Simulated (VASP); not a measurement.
Input of a VASP 6.6.1 run:

INCAR

```
ALGO = Fast ; EDIFF = 1E-7
ENCUT = 520 ; GGA = PE
ISIF = 2 ; ISMEAR = 0
LASPH = True ; LCHARG = False
LREAL = False ; LWAVE = False
NBANDS = 19 ; NELM = 60
PREC = Accurate ; SIGMA = 0.02
```

The input KPOINTS:

```
k-points
0
Gamma
  9 9 9
```

Contents of POSCAR:

```
NaHF2
1.0
    1.6980937191      0.9803948659      4.8357443713
   -1.6980937191      0.9803948659      4.8357443713
    0.0000000000     -1.9607897317      4.8357443713
Na H F
1 1 2
Direct
    0.0000000000      0.0000000000      0.0000000000
    0.5000000000      0.5000000000      0.5000000000
    0.4130486160      0.4130486160      0.4130486160
    0.5869513840      0.5869513840      0.5869513840
```

Potentials or basis: VASP PAW PBE potentials, release 64 (Na_pv, H, F).

Command:

```sh
$ cat potpaw_PBE.64/Na_pv/POTCAR potpaw_PBE.64/H/POTCAR potpaw_PBE.64/F/POTCAR > POTCAR
$ mpirun -np 1 vasp_std > vasp.out
```

Problem. What does it give for the largest force?

Solution. 2.225 eV/Å.

Problem. What does it give for the pressure?

Solution. -3.5 GPa.

Problem. Estimate the band gap on the k mesh.

Solution. 6.62 eV, indirect (least direct gap 6.85 eV).

Forces in eV/Å, atoms in the order of the input:
```
Na   0.000  0.000  0.000
H    0.000  0.000  0.000
F    0.000  0.000  2.225
F    0.000  0.000 -2.225
```

Caveat: an odd mesh through Γ misses points on the zone boundary, where band edges often lie; forces of over 1 eV/Å show positions far from the minimum, so gaps and moduli don't describe the material at rest.

Run time: the PBE single point behind this (4 atoms in its input) took 2.1 min on one MPI rank of AMD EPYC 9R45 (Zen 5). The host was shared with other jobs.
